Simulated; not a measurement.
# HgF$_{2}$ under pressure: fit and missing row

HgF$_{2}$, Fm-3m, a = 5.539 Å. The structure is a Materials Project entry; whether it is the stable form wasn't checked. The program: PBEsol, PAW, 420 eV, Γ-centred 8×8×8 mesh on 3 atoms, Gaussian smearing 0.02 eV; no spin polarisation. Cell and atoms are relaxed at each pressure, and no other structure is tried, so the rows at high pressure may lie past a change of phase.

```tsv
V (Å³/atom)	P (GPa)
?	39.94
12.319	20.04
13.064	10.02
13.554	4.96
13.891	2.05
14.162	-0.01
14.461	-2.02
```

Take V0 = 14.162 Å³/atom, count pressures from its P0 = -0.01 GPa, fit the third-order Birch–Murnaghan form to the other rows, and predict the missing volume.

With the Eulerian strain f = ½[(V0/V)^(2/3) − 1] and y = (P − P0)/[3f(1 + 2f)^(5/2)], the form is the line y = B0 + 1.5 B0 (B0′ − 4) f. Rows (f, y): 0.04870, 108.8; 0.02764, 105.7; 0.01484, 103.8; 0.00648, 102.6; -0.00692, 100.3. Means f = 0.01815, y = 104.24; Σ(Δf)² = 0.001799, ΣΔfΔy = 0.2725; the slope is their ratio. y = 101.5 + 151.5 f GPa, so B0 = 101.5 GPa and B0′ = 4 + 2 × (151.5)/(3 × 101.5) = 5.00. P = 39.94 GPa is met at f = 0.08060 (y = 113.71), so V = V0 (1 + 2f)^(−3/2) = 11.318 Å³/atom. The run gave 11.311 Å³/atom, so the fit is 0.007 Å³/atom too high, a small miss on the scale of the series. The form still works here, 90 % of the fitted range beyond its end.

The mesh isn't the same in all rows (8×8×8, 10×10×10). Spin–orbit coupling is left out, which can shift energies with elements as heavy as these.

Cost: 14 of the runs behind this (inputs of 3 atoms) took 4.2 to 16 s of wall time each (median 5.5 s), on one thread (processor not recorded). Of these: PBEsol cell relaxation, 16 s. The program was a development build.
